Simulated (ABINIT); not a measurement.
The system is Li2TiO3.

```
Ti O Li
1.0
     2.57104   -4.28082    0.00000
     2.57104    4.28082    0.00000
    -1.88026    0.00000    4.66976
Ti O Li
2 6 4
Direct
  0.58960 0.41040 0.75000
  0.41040 0.58960 0.25000
  0.00000 0.50000 0.00000
  0.64938 0.79833 0.01119
  0.50000 0.00000 0.50000
  0.35062 0.20167 0.98881
  0.20167 0.35062 0.48881
  0.79833 0.64938 0.51119
  0.24373 0.75627 0.75000
  0.91941 0.08059 0.75000
  0.75627 0.24373 0.25000
  0.08059 0.91941 0.25000
```

The cell comes from a database or a generator and needn't be the stable form of this composition.

| Property | Result |
| --- | --- |
| Program | ABINIT 10.8.3 (patched build) |
| Task | single point |
| Functional | PBE |
| Potentials or basis | JTH PAW PBE v2.0 |
| Cutoff | 626 eV |
| k mesh | 7 × 7 × 6 |
| Occupations | fermi-dirac, width 0.05 eV |
| Spin | no spin polarisation |

On this cell: pressure 4.3 GPa; largest force 0.095 eV/Å; band gap on the k mesh 2.55 eV, indirect (least direct gap 2.63 eV).

The same run follows on a disturbed copy (atoms moved at random, drawn with an rms of 0.05 Å):

```
CELL_PARAMETERS angstrom
2.57104 -4.28082 0.00000
2.57104 4.28082 0.00000
-1.88026 0.00000 4.66976
ATOMIC_POSITIONS crystal
Ti 0.59568 0.39503 0.74888
Ti 0.40843 0.59372 0.25043
O 0.99722 0.50389 0.99849
O 0.63558 0.78908 0.00579
O 0.48996 0.98631 0.50333
O 0.35361 0.19917 0.99211
O 0.20343 0.34497 0.47810
O 0.80999 0.66453 0.52000
Li 0.24694 0.77392 0.76310
Li 0.91216 0.07527 0.75553
Li 0.75576 0.24301 0.24729
Li 0.08624 0.93563 0.24954
```

Task: What changes?

Result: The energy moves by +16.9 meV/atom; pressure 4.6 GPa; largest force 1.665 eV/Å; band gap on the k mesh 2.42 eV, indirect (least direct gap 2.59 eV).

Forces on the atoms (eV/Å):
```
Ti   0.404  1.612 -0.100
Ti   0.002 -1.096  0.188
O   -0.129 -0.304  0.006
O    0.373 -0.028  0.157
O    0.647  0.371  0.136
O    0.032  0.036 -0.107
O   -0.186  0.120  0.301
O   -0.739 -0.143 -0.282
Li  -0.217 -0.237 -0.241
Li   0.042 -0.275 -0.003
Li   0.093  0.009  0.104
Li  -0.321 -0.066 -0.158
```

Stress tensor (GPa, compression positive):
```
4.19 0.91 1.67
0.91 5.68 1.38
1.67 1.38 4.06
```

Caveats: an odd mesh through Γ misses points on the zone boundary, where band edges often lie; the atomic spheres overlap.

Time and hardware: of two timed runs behind this (PBE single point; inputs of 12 atoms), the shorter took 4.8 min of wall time and the longer 8.5 min, on 4 MPI ranks of Arm Neoverse V2. Launch command: `mpirun --bind-to none -np 4 abinit run.abi > log 2>&1`. The hosts were shared with other jobs.
